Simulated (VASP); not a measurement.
Crystal: VAu4.

```
CELL_PARAMETERS angstrom
-3.24553 3.24553 2.01503
3.24553 -3.24553 2.01503
3.24553 3.24553 -2.01503
ATOMIC_POSITIONS crystal
Au 0.20474 0.60342 0.80816
Au 0.79526 0.39658 0.19184
Au 0.60342 0.79526 0.39867
Au 0.39658 0.20474 0.60133
V 0.00000 0.00000 0.00000
```

The cell is a database's computed one.

Base run:

| Item | Value |
| --- | --- |
| Program | VASP 6.6.1 |
| Functional | PBE |
| Potentials or basis | VASP PAW PBE potentials, release 64 (Au, V_sv) |
| Cutoff | 520 eV |
| k mesh | 6 × 6 × 6 |
| Occupations | fermi-dirac, width 0.05 eV |
| Spin | collinear spin, ferromagnetic start |
| Starting moments | [0.0, 0.0, 0.0, 0.0, 2.0] μB |
| Hubbard terms | Au d U = 6 eV, V d U = 6 eV |

Its results: band gap on the k mesh none (metal or under the smearing width); pressure 6.8 GPa; net moment 3.25 μB per cell; site moments Au +0.00; V +2.92 μB; largest force 0.264 eV/Å.

Q: The run is repeated on the same cell with these changes: hubbard terms from Au d U = 6 eV, V d U = 6 eV to Au d U = 3 eV, V d U = 3 eV. What comes out?

A: Band gap on the k mesh none (metal or under the smearing width); pressure 4.7 GPa; net moment 2.68 μB per cell; site moments Au -0.01; V +2.46 μB; largest force 0.135 eV/Å.

Caveats: the U is typed as a test and isn't derived for this compound.

Run times: of two timed runs behind this (PBE+U single point; inputs of 5 atoms), the shorter needed 8.5 min of wall time and the longer 12 min, on one MPI rank of AMD EPYC 9R45 (Zen 5). Launch command: `mpirun -np 1 vasp_std > vasp.out`. The hosts were shared with other jobs.
